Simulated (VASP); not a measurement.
The system is LaSe.

```
La Se
1.0
     0.00000    3.03000    3.03000
     3.03000    0.00000    3.03000
     3.03000    3.03000    0.00000
La Se
1 1
Direct
  0.02421 0.98670 0.00454
  0.47507 0.51373 0.50360
```

The cell isn't the ideal one: atoms moved at random, drawn with an rms of 0.1 Å.

| Item | Value |
| --- | --- |
| Program | VASP 6.6.1 |
| Task | relaxation of the atoms |
| Functional | PBE |
| Dispersion | D4 |
| Potentials or basis | VASP PAW PBE potentials, release 64 (La_GW, Se_GW) |
| Cutoff | 600 eV |
| k mesh | 8 × 8 × 8 |
| Occupations | tetrahedron |
| Spin | no spin polarisation |
| Hubbard terms | La f U = 6 eV |

At the start: pressure 1.0 GPa; volume 27.82 Å³/atom.

Task: Where does the relaxation end?

Result: Over 4 steps the energy falls by 53.2 meV/atom; space group Fm-3m (No. 225, to 0.05 Å).

Step by step:
| step | energy change (eV) | largest force (eV/Å) | pressure (GPa) |
| --- | --- | --- | --- |
| 1 | 0.0000 | 1.1551 | 0.97 |
| 2 | -0.0546 | 0.7938 | 0.51 |
| 3 | -0.1035 | 0.1865 | 0.09 |
| 4 | -0.1064 | 0.0222 | 0.06 |

Final structure:
```
La Se
1.0
     0.00000    3.03000    3.03000
     3.03000    0.00000    3.03000
     3.03000    3.03000    0.00000
La Se
1 1
Direct
  0.02421 0.98670 0.00454
  0.52368 0.48632 0.50554
```

Caveat: U without spin polarisation on a metal has little footing; pairwise dispersion overbinds metals, which lowers pressure and volume; tetrahedron occupations give inexact forces and stress in metals.

Run time: the PBE+D4+U relaxation behind this (2 atoms in its input) took 12 min on one MPI rank of Intel Xeon Platinum 8559C (Emerald Rapids). The command was `mpirun -np 1 vasp_std > vasp.out`. The host was shared with other jobs, which can slow a run.
